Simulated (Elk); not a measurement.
## Polar Kerr spectrum of Ni (Im-3m)

```xyz
1
Lattice="-1.3837 1.3837 1.3837 1.3837 -1.3837 1.3837 1.3837 1.3837 -1.3837" Properties=species:S:1:pos:R:3 pbc="T T T"
Ni    0.0000    0.0000    0.0000
```

The source of the geometry is a structure from the Materials Project; atoms and cell stay fixed.

Functional, mesh and filling: PBE, 14×14×14 k mesh, Fermi–Dirac smearing of 0.05 eV. Elk is version 11.2.3 with local patches, all-electron APW+lo. Site moments are integrated in spheres about the atoms. Seed fields start moments on Ni↑.

Spin–orbit coupling is on, with moments along z. The ground state is converged again, to looser thresholds, on a 22×22×22 mesh, where the moments are read and the optical conductivity of independent particles is summed with a Lorentzian width of 0.4 eV and a Drude term of the same width. θ + iε = −σxy/(σxx √(1 + 4πiσxx/ω)) for light along z, polarised along x, and the spin magnetisation along +z, which has the majority spins' angular momentum along −z.

| ħω (eV) | rotation θ (°) | ellipticity ε (°) | Re σxx (10¹⁵ s⁻¹) | ω Im σxy (10³⁰ s⁻²) |
| --- | --- | --- | --- | --- |
| 0.40 | +0.010 | +0.007 | 10.69 | -0.021 |
| 0.60 | +0.019 | +0.024 | 8.28 | -0.029 |
| 0.80 | +0.017 | +0.049 | 6.94 | -0.010 |
| 1.00 | +0.005 | +0.073 | 6.02 | +0.024 |
| 1.20 | -0.021 | +0.095 | 5.33 | +0.070 |
| 1.40 | -0.056 | +0.100 | 4.90 | +0.112 |
| 1.60 | -0.081 | +0.093 | 4.66 | +0.134 |
| 1.80 | -0.106 | +0.088 | 4.53 | +0.159 |
| 2.00 | -0.135 | +0.070 | 4.49 | +0.194 |
| 2.20 | -0.146 | +0.042 | 4.44 | +0.210 |
| 2.39 | -0.147 | +0.027 | 4.28 | +0.211 |
| 2.59 | -0.156 | +0.016 | 4.05 | +0.216 |
| 2.79 | -0.165 | -0.001 | 3.88 | +0.218 |
| 2.99 | -0.168 | -0.017 | 3.74 | +0.215 |
| 3.19 | -0.174 | -0.028 | 3.54 | +0.211 |
| 3.39 | -0.189 | -0.040 | 3.33 | +0.213 |
| 3.59 | -0.211 | -0.065 | 3.19 | +0.225 |
| 3.79 | -0.226 | -0.110 | 3.09 | +0.228 |
| 3.99 | -0.221 | -0.161 | 2.98 | +0.214 |
| 4.19 | -0.211 | -0.212 | 2.93 | +0.207 |
| 4.39 | -0.180 | -0.280 | 2.93 | +0.201 |
| 4.59 | -0.107 | -0.337 | 3.02 | +0.186 |
| 4.79 | -0.009 | -0.357 | 3.27 | +0.169 |
| 4.99 | +0.086 | -0.327 | 3.73 | +0.126 |
| 5.19 | +0.151 | -0.266 | 4.26 | +0.009 |
| 5.39 | +0.180 | -0.196 | 4.62 | -0.159 |
| 5.59 | +0.187 | -0.135 | 4.64 | -0.295 |
| 5.79 | +0.175 | -0.081 | 4.38 | -0.333 |
| 5.99 | +0.152 | -0.042 | 3.99 | -0.290 |
| 6.19 | +0.122 | -0.017 | 3.59 | -0.215 |
| 6.39 | +0.096 | -0.006 | 3.26 | -0.151 |
| 6.59 | +0.073 | -0.002 | 3.02 | -0.105 |
| 6.78 | +0.055 | -0.007 | 2.81 | -0.074 |
| 6.98 | +0.046 | -0.012 | 2.65 | -0.058 |

Q: What spin and orbital moments go with this spectrum?

A: Site moments (μB): Ni 0.55. Cell moment 0.52 μB. Orbital moments in the spheres (μB, signed like the spin moments): Ni +0.038.

Elk makes no search for lower states. An unnamed-code run of the same cell ends with similar spin moments, but no second code checked the orbital moments or the optical spectrum, which moves with the basis, the empty states and the mesh. These are results for the start and cell typed. The real compound can order otherwise, in a larger cell, or not at all, since semilocal functionals at zero temperature often overstate magnetism.

Cost: the Elk run behind this took 3.9 min (wall time) on 2 threads of Intel Xeon 6975P-C (Granite Rapids). Command: `OMP_NUM_THREADS=2 elk`. The host was shared with other jobs, which can slow a run.
